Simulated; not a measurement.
# TiPt: single points about a listed cell, part 2 of 2

A set of self-consistent runs on TiPt under moves of single atoms, further strains and shifts, swapped elements, to map its energy surface near the listed cell.

DFT PBEsol, scalar-relativistic, plane waves, PAW.

## (4) A distortion of lower symmetry

What differs from the listed cell: strain xx, yy, zz, yz, xz, xy = +3.0, +1.3, +1.6, +0.7, +0.2, +0.6 %; atoms moved by 0.03 Å root mean square, at most 0.03 Å.

input.yaml reads:

```yaml
crystal:
  lattice:
    - [3.28677048, 0.01777944, 0.00504336]
    - [0.01777944, 3.23432592, 0.02333352]
    - [0.00504336, 0.02333352, 3.24345504]
  atoms:
    - { symbol: Ti, position: [0.4996428571, 0.4935808271, 0.5068546366] }
    - { symbol: Pt, position: [0.0003571429, 0.0064191729, -0.0068546366] }
basis:
  ecutwfc: 420
kpoints:
  mp_grid: { grid: [12, 12, 12] }
hamiltonian:
  xc: pbesol
scf:
  occupations: { method: gaussian, width: 0.1 }
output:
  forces: true
  stress: true
  eigenvalues: true
```

The log of the run:

```text
Warning: RAYON_NUM_THREADS=1 ignored (pool sized by the plan → 1); use --threads N
Engine: dft, aarch64-unknown-linux-gnu
Pseudopotentials: kind: paw
Pseudopotential: Ti, paw, valence charge 12, recommended cutoff 420 eV (normal), Ti.paw
Pseudopotential: Pt, paw, valence charge 18, recommended cutoff 420 eV (normal), Pt.paw
Functional definition: PBEsol
  exchange = pbesol_x
  correlation = pbesol_c
Crystal: 2 atoms, lattice volume = 34.477 Å³
Basis set: ecut = 420 eV, 693 PW (Γ), exchange–correlation on 48×48×48 points (8 copies of the dense FFT grid, shifted against one another)
Bands: 19, of which v1, the nominal top of the filled ones, is band 15 counted from 1 (14 counted from 0)
Symmetry: 1 space group operations
Space group: P1 (ITA 1), of the structure as read, at distance tolerance 3.3e-5 Å
k-points: 868 of 1728 (time reversal used)
Non-local potential: Ti, projectors of the file, l = 0: 3, l = 1: 2, l = 2: 3, l = 3: 1
Non-local potential: Pt, projectors of the file, l = 0: 3, l = 1: 2, l = 2: 2, l = 3: 1
PAW form: soft (Blöchl's): semilocal exchange-correlation on the pseudo side does not see the compensation charge
PAW frozen core: Ti, regenerated for the run's functional, and the local potential with it (the file was generated under x = pbe(κ = 0.804, μ = 0.2195149727645171), c = pbe(β = 0.06672455060314922))
PAW frozen core: Pt, regenerated for the run's functional, and the local potential with it (the file was generated under x = pbe(κ = 0.804, μ = 0.2195149727645171), c = pbe(β = 0.06672455060314922))
PAW one-centre angular grid: Ti, 590 points (default); XC on 64 Gauss nodes
PAW one-centre angular grid: Pt, 590 points (default); XC on 64 Gauss nodes
Initial density: superposition of atomic densities (neutral atoms: chi_scale 0, normalization atom), corrected by the library's trained network
Initial wavefunctions: pseudopotential atomic-orbital guess
Functional: x = pbesol(κ = 0.804, μ = 0.12345679012345678), c = pbesol(β = 0.046)
SCF iter   1: F=—  HF=-14859.095409 eV  |F-HF|=—  |Δ(HF+E_count)|=         —  Δρ=9.59e-3  dr2=2.98e-2  ethr=1.77e-3  ⟨swp⟩=4.0  Hψ=64162  notcnv=0
preconditioner: auto → none  [metal: Δε(μ)=0.000 eV  Ē_g=4.576 eV  σ=0.100 eV  W_gap=0.00  n_scr=6 (ndim 8)  ℏωp=23.7 eV  f_vac=0.000  D(μ)=2.75/eV (n_scr^D=26)  sad-step TF]
SCF iter   2: F=—  HF=-14859.088993 eV  |F-HF|=—  |Δ(HF+E_count)|=   6.42e-3  Δρ=4.53e-3  dr2=7.13e-3  ethr=9.93e-5  ⟨swp⟩=2.3  Hψ=29191  notcnv=0  defer=3
SCF iter   3: F=—  HF=-14859.087091 eV  |F-HF|=—  |Δ(HF+E_count)|=   1.90e-3  Δρ=3.62e-4  dr2=3.86e-5  ethr=2.38e-5  ⟨swp⟩=2.0  Hψ=24023  notcnv=0  defer=3
SCF iter   4: F=—  HF=-14859.087082 eV  |F-HF|=—  |Δ(HF+E_count)|=   9.13e-6  Δρ=1.30e-4  dr2=5.12e-6  ethr=1.29e-7  ⟨swp⟩=2.1  Hψ=27665  notcnv=0  defer=3
SCF iter   5: F=—  HF=-14859.087082 eV  |F-HF|=—  |Δ(HF+E_count)|=   7.66e-7  Δρ=2.37e-5  dr2=2.68e-7  ethr=1.71e-8  ⟨swp⟩=2.8  Hψ=30436  notcnv=0  defer=3
SCF iter   6: F=-14859.087081 eV  HF=-14859.087081 eV  |F-HF|=8.03e-9  |Δ(HF+E_count)|=   6.43e-8  Δρ=6.50e-6  dr2=1.44e-8  ethr=3.33e-10  ⟨swp⟩=4.4  Hψ=61200  notcnv=0
SCF 1 converged in 6 iterations: F = -14859.087081 eV  dr2 = 1.44e-8
SCF converged after 6 iterations
Free energy (F): -14859.087081 eV
Harris-Foulkes:  -14859.087081 eV  (|F-HF|=8.03e-9)
Internal energy: -14859.072818 eV  (E = F + TS)
E sigma→0 (E₀):  -14859.079950 eV
Entropy (-TS):   -0.014263 eV (-7.132 meV/atom)
Fermi energy:    16.916606 eV
--- Per-component energies (eV) ---
  E_band       = -371.472266
  E_kinetic    = 905.319628
  E_local      = -2552.639980  (includes V_loc(G=0)·N_el)
  E_nonlocal   = 210.341670
  E_hartree    = 974.396389
  E_xc         = -356.164028
  E_vxc        = -422.713109  (∫ρ·V_xc dr)
  E_paw        = -10337.817690  (= ΣΔE_a)
  E_vpaw       = -460.572662  (= ΣTr[D̂ρ^β])
  E_aug_tail   = 0.000303  (compensation charges beyond the density's cutoff)
  E_ewald      = -3702.935475
  E_core_change = 0.426365  (= ΣΔE_core)
  E_smearing   = -0.014263  (= −TS)
  E_closure    = 0.000000  (closes the sum)
  Σ components = -14859.087081   (vs F -14859.087081, Δ=0.00e0)
--- Forces (eV/Å), atoms counted from 1 ---
  atom   1  Ti    -0.00034017     0.04458243    -0.04644161
  atom   2  Pt     0.00033085    -0.04470384     0.04658073
  max |Σ_I F_I| component: 1.39e-4 eV/Å
--- Stress (GPa, compression-positive) ---
      -16.994011      -0.336708      -0.066777
       -0.336708     -16.931711      -0.547143
       -0.066777      -0.547142     -16.968074
  P = ⅓ Tr σ = -16.9646 GPa (-169.646 kbar)
--- Band table (eV; the first three rows and the last of 868) ---
  k-point 0: bands = ["-81.7384", "-40.5899", "-35.8927", "-35.8870", "-35.8715", "-16.8588", "-16.8464", "-16.8378", "8.6541", "11.7661", "11.7800", "14.0348", "14.1431", "14.2231", "17.4168", "17.5338", "18.8487", "18.9228", "18.9860"]
  k-point 1: bands = ["-81.7383", "-40.5893", "-35.8929", "-35.8881", "-35.8722", "-16.8585", "-16.8542", "-16.8386", "8.7790", "11.8173", "11.8534", "14.0257", "14.1435", "14.2039", "17.3830", "17.5120", "18.6865", "18.7535", "18.8922"]
  k-point 2: bands = ["-81.7382", "-40.5878", "-35.8954", "-35.8897", "-35.8733", "-16.8780", "-16.8574", "-16.8380", "9.1420", "11.9562", "12.0695", "13.9711", "14.0940", "14.2366", "17.1654", "17.5540", "18.2584", "18.3238", "18.7495"]
  k-point 867: bands = ["-81.7357", "-40.5596", "-35.9240", "-35.9164", "-35.9055", "-16.9518", "-16.9485", "-16.9451", "12.4752", "12.5120", "12.5425", "15.0935", "15.1292", "15.1744", "15.5033", "15.5796", "18.8824", "18.9441", "20.4032"]
```

Wall time 77 s (1 thread of an Arm CPU, shared host); peak memory 0.8 GiB.

## (5) One element swapped, cell strained: Pt → Os, first probe

What differs from the listed cell: Os takes all sites of Pt, and lengths are scaled by 1.016 as a first guess of the size; strain xx, yy, zz, yz, xz, xy = -0.6, -0.6, -0.6, +0.0, +0.0, +0.0 %.

input.yaml reads:

```yaml
crystal:
  lattice:
    - [3.2253375931, 0.0, 0.0]
    - [0.0, 3.2253375931, 0.0]
    - [0.0, 0.0, 3.2253375931]
  atoms:
    - { symbol: Ti, position: [0.5, 0.5, 0.5] }
    - { symbol: Os, position: [0.0, 0.0, 0.0] }
basis:
  ecutwfc: 420
kpoints:
  mp_grid: { grid: [6, 6, 6] }
hamiltonian:
  xc: pbesol
scf:
  occupations: { method: gaussian, width: 0.1 }
output:
  forces: true
  stress: true
  eigenvalues: true
```

The log of the run:

```text
[... 32 lines left out ...]
SCF 1 converged in 6 iterations: F = -13725.836388 eV  dr2 = 2.08e-11
SCF converged after 6 iterations
Free energy (F): -13725.836388 eV
Harris-Foulkes:  -13725.836388 eV  (|F-HF|=3.64e-12)
Internal energy: -13725.834762 eV  (E = F + TS)
E sigma→0 (E₀):  -13725.835575 eV
Entropy (-TS):   -0.001626 eV (-0.813 meV/atom)
Fermi energy:    17.193734 eV
--- Per-component energies (eV) ---
  E_band       = -311.146954
  E_kinetic    = 827.135502
  E_local      = -1795.925365  (includes V_loc(G=0)·N_el)
  E_nonlocal   = 7.435992
  E_hartree    = 715.980587
  E_xc         = -359.614706
  E_vxc        = -402.182105  (∫ρ·V_xc dr)
  E_paw        = -9900.376401  (= ΣΔE_a)
  E_vpaw       = -379.572170  (= ΣTr[D̂ρ^β])
  E_aug_tail   = 0.000052  (compensation charges beyond the density's cutoff)
  E_ewald      = -3220.857739
  E_core_change = 0.387317  (= ΣΔE_core)
  E_smearing   = -0.001626  (= −TS)
  E_closure    = -0.000000  (closes the sum)
  Σ components = -13725.836388   (vs F -13725.836388, Δ=0.00e0)
--- Forces (eV/Å), atoms counted from 1 ---
  atom   1  Ti     0.00000000     0.00000000     0.00000000
  atom   2  Os    -0.00000000    -0.00000000    -0.00000000
  max |Σ_I F_I| component: 3.94e-30 eV/Å
--- Stress (GPa, compression-positive) ---
      -29.641127       0.000000       0.000000
       -0.000000     -29.641127       0.000000
        0.000000       0.000000     -29.641127
  P = ⅓ Tr σ = -29.6411 GPa (-296.411 kbar)
--- Band table (eV; the first three rows and the last of 20) ---
  k-point 0: bands = ["-68.7887", "-39.9219", "-28.1193", "-28.1193", "-28.1193", "-16.1724", "-16.1724", "-16.1724", "9.2466", "12.7305", "12.7305", "15.9651", "15.9651", "15.9651", "18.6643", "18.6643", "20.1363", "20.1363"]
  k-point 1: bands = ["-68.7880", "-39.9194", "-28.1398", "-28.1170", "-28.1170", "-16.2099", "-16.1720", "-16.1720", "9.7615", "12.9726", "13.0644", "15.8777", "15.8777", "16.1468", "18.2182", "18.8151", "19.2961", "19.2961"]
  k-point 2: bands = ["-68.7867", "-39.9145", "-28.1806", "-28.1123", "-28.1123", "-16.2841", "-16.1710", "-16.1710", "11.0684", "13.6062", "13.7238", "15.7297", "15.7297", "16.6127", "17.1930", "18.1571", "18.1571", "18.9540"]
  k-point 19: bands = ["-68.7808", "-39.8874", "-28.1890", "-28.1890", "-28.1890", "-16.2903", "-16.2903", "-16.2903", "13.8925", "13.8925", "13.8925", "15.7804", "15.7804", "15.7804", "18.0792", "18.0792", "19.6237", "19.6237"]
```

Wall time 1.8 s (1 thread of an Arm CPU, shared host); peak memory 0.28 GiB.

## (6) One element swapped, cell strained: Pt → Os

Edit input.yaml of step 5 so:

```diff
@@ -11,3 +11,3 @@
 kpoints:
-  mp_grid: { grid: [6, 6, 6] }
+  mp_grid: { grid: [14, 14, 14] }
 hamiltonian:
```

The log of the run:

```text
Warning: RAYON_NUM_THREADS=1 ignored (pool sized by the plan → 1); use --threads N
[... 3 set-up lines as earlier in the session ...]
Pseudopotential: Os, paw, valence charge 16, recommended cutoff 420 eV (normal), Os.paw
[... 3 set-up lines as earlier in the session ...]
Crystal: 2 atoms, lattice volume = 33.553 Å³
Basis set: ecut = 420 eV, 691 PW (Γ), exchange–correlation on 48×48×48 points (8 copies of the dense FFT grid, shifted against one another)
Bands: 18, of which v1, the nominal top of the filled ones, is band 14 counted from 1 (13 counted from 0)
[... 1 set-up line as earlier in the session ...]
Space group: Pm-3m (ITA 221), of the structure as read, at distance tolerance 3.2e-5 Å
k-points: 120 of 2744
[... 1 set-up line as earlier in the session ...]
Non-local potential: Os, projectors of the file, l = 0: 3, l = 1: 2, l = 2: 2, l = 3: 1
[... 2 set-up lines as earlier in the session ...]
PAW frozen core: Os, regenerated for the run's functional, and the local potential with it (the file was generated under x = pbe(κ = 0.804, μ = 0.2195149727645171), c = pbe(β = 0.06672455060314922))
[... 1 set-up line as earlier in the session ...]
PAW one-centre angular grid: Os, 590 points (default); XC on 64 Gauss nodes
[... 3 set-up lines as earlier in the session ...]
SCF iter   1: F=—  HF=-13725.857727 eV  |F-HF|=—  |Δ(HF+E_count)|=         —  Δρ=9.33e-3  dr2=4.24e-2  ethr=1.77e-3  ⟨swp⟩=4.1  Hψ=8308  notcnv=0
preconditioner: auto → none  [metal: Δε(μ)=0.082 eV  Ē_g=4.262 eV  σ=0.100 eV  W_gap=0.39  n_scr=6 (ndim 8)  ℏωp=22.2 eV  f_vac=0.000  D(μ)=0.27/eV (n_scr^D=0)  sad-step TF]
SCF iter   2: F=—  HF=-13725.855334 eV  |F-HF|=—  |Δ(HF+E_count)|=   2.39e-3  Δρ=5.97e-3  dr2=2.00e-2  ethr=1.51e-4  ⟨swp⟩=1.7  Hψ=3270  notcnv=0  defer=2
SCF iter   3: F=—  HF=-13725.853445 eV  |F-HF|=—  |Δ(HF+E_count)|=   1.89e-3  Δρ=9.42e-4  dr2=2.96e-4  ethr=7.14e-5  ⟨swp⟩=2.0  Hψ=2347  notcnv=0  defer=2
SCF iter   4: F=—  HF=-13725.853348 eV  |F-HF|=—  |Δ(HF+E_count)|=   9.69e-5  Δρ=2.06e-4  dr2=8.32e-6  ethr=1.06e-6  ⟨swp⟩=2.1  Hψ=3538  notcnv=0  defer=2
SCF iter   5: F=—  HF=-13725.853329 eV  |F-HF|=—  |Δ(HF+E_count)|=   1.84e-5  Δρ=4.01e-5  dr2=2.42e-7  ethr=2.97e-8  ⟨swp⟩=2.0  Hψ=3247  notcnv=0  defer=2
SCF iter   6: F=-13725.853330 eV  HF=-13725.853330 eV  |F-HF|=7.17e-10  |Δ(HF+E_count)|=   1.25e-7  Δρ=4.08e-6  dr2=3.85e-9  ethr=3.57e-10  ⟨swp⟩=4.9  Hψ=8229  notcnv=0
SCF 1 converged in 6 iterations: F = -13725.853330 eV  dr2 = 3.85e-9
SCF converged after 6 iterations
Free energy (F): -13725.853330 eV
Harris-Foulkes:  -13725.853330 eV  (|F-HF|=7.17e-10)
Internal energy: -13725.851786 eV  (E = F + TS)
E sigma→0 (E₀):  -13725.852558 eV
Entropy (-TS):   -0.001544 eV (-0.772 meV/atom)
Fermi energy:    17.052021 eV
--- Per-component energies (eV) ---
  E_band       = -310.957308
  E_kinetic    = 827.224795
  E_local      = -1796.261803  (includes V_loc(G=0)·N_el)
  E_nonlocal   = 7.474799
  E_hartree    = 716.203238
  E_xc         = -359.635807
  E_vxc        = -402.210501  (∫ρ·V_xc dr)
  E_paw        = -9900.386637  (= ΣΔE_a)
  E_vpaw       = -379.588211  (= ΣTr[D̂ρ^β])
  E_aug_tail   = 0.000052  (compensation charges beyond the density's cutoff)
  E_ewald      = -3220.857739
  E_core_change = 0.387317  (= ΣΔE_core)
  E_smearing   = -0.001544  (= −TS)
  E_closure    = -0.000000  (closes the sum)
  Σ components = -13725.853330   (vs F -13725.853330, Δ=0.00e0)
--- Forces (eV/Å), atoms counted from 1 ---
  atom   1  Ti     0.00000000     0.00000000     0.00000000
  atom   2  Os    -0.00000000     0.00000000    -0.00000000
  max |Σ_I F_I| component: 9.86e-30 eV/Å
--- Stress (GPa, compression-positive) ---
      -29.610889      -0.000000       0.000000
       -0.000000     -29.610889       0.000000
        0.000000       0.000000     -29.610889
  P = ⅓ Tr σ = -29.6109 GPa (-296.109 kbar)
--- Band table (eV; the first three rows and the last of 120) ---
  k-point 0: bands = ["-68.7526", "-39.9439", "-28.0858", "-28.0858", "-28.0858", "-16.1938", "-16.1938", "-16.1938", "9.2488", "12.7417", "12.7417", "15.9763", "15.9763", "15.9763", "18.6593", "18.6593", "20.1290", "20.1290"]
  k-point 1: bands = ["-68.7525", "-39.9434", "-28.0898", "-28.0853", "-28.0853", "-16.2012", "-16.1937", "-16.1937", "9.3461", "12.7873", "12.8070", "15.9586", "15.9586", "16.0106", "18.5729", "18.6901", "19.9331", "19.9331"]
  k-point 2: bands = ["-68.7521", "-39.9421", "-28.1013", "-28.0840", "-28.0840", "-16.2220", "-16.1935", "-16.1935", "9.6307", "12.9215", "12.9920", "15.9107", "15.9107", "16.1116", "18.3255", "18.7746", "19.4673", "19.4673"]
  k-point 119: bands = ["-68.7448", "-39.9095", "-28.1555", "-28.1555", "-28.1555", "-16.3116", "-16.3116", "-16.3116", "13.9055", "13.9055", "13.9055", "15.7719", "15.7719", "15.7719", "18.1082", "18.1082", "19.6037", "19.6037"]
```

It took 6.3 s on 1 thread of an Arm CPU, shared host; peak memory 0.35 GiB.

## (7) Results

This closing draws on all 2 parts.

```
step                                         case  energy (meV/atom)  pressure (GPa)  largest force (eV/Å)  gap on the mesh (eV)
   2              a change within the space group               +0.0           -17.8                  0.00                  0.00
   3                      a single atom displaced             -83.2*            -7.9                  0.35                  0.00
   4               a distortion of lower symmetry             -12.5*           -17.0                  0.06                  0.00
   6  one element swapped, cell strained: Pt → Os                n/a           -29.6                  0.00                  0.00
```

Energies are counted from step 2, with the smearing taken to zero; a star marks another k mesh, which can shift energies by itself, so starred rows don't rank against the others. Other atoms or functionals have another zero of energy (n/a). A gap of 0.00 means none on the mesh at this level.

**Reading.** Among the distorted cells of the listed formula and level the largest force, 0.35 eV/Å, comes in step 3, shared by 2 atoms. The distorted cells of the listed formula and level show no gap on the mesh. Spin-orbit coupling is left out for Os, Pt.
